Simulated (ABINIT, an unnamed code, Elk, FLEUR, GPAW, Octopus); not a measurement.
# TlI: 6 runs at one level of theory

```
Tl I
1.0
     4.19800    0.00000    0.00000
     0.00000    4.19800    0.00000
     0.00000    0.00000    4.19800
Tl I
1 1
Direct
  0.00000 0.00000 0.00000
  0.50000 0.50000 0.50000
```

Alike in all runs: task single point; functional PBEsol; k mesh 6 × 6 × 6; occupations fermi-dirac, width 0.05 eV; no spin polarisation; no spin-orbit coupling. Pressure is positive in compression and, in plane waves, holds the error of the finite cutoff.

```csv
program and potentials,plane-wave cutoff (eV),notes,band gap (eV),pressure (GPa)
"ABINIT, PseudoDojo NC SR PBEsol v0.4.1 standard",952,-,?,?
"Elk, all-electron APW+lo, large basis",-,-,1.52,-
"FLEUR, all-electron, FLAPW",-,-,1.52,-
"Octopus, pseudodojo_pbesol (PseudoDojo 0.4, PBEsol)",-,-,1.52,-
"GPAW, PAW data sets generated for this functional",600,-,1.49,-0.95
"unnamed code, all-electron LAPW, scalar-relativistic",-,-,1.52,-0.89
```

Problem. Estimate from the other rows what the run with ABINIT, PseudoDojo NC SR PBEsol v0.4.1 standard gave.

Solution. Band gap 1.52 eV; pressure -0.90 GPa. The other rows, which needn't bracket it: band gap 1.49 to 1.52; pressure -0.95 to -0.89.

The unnamed code was a development build.
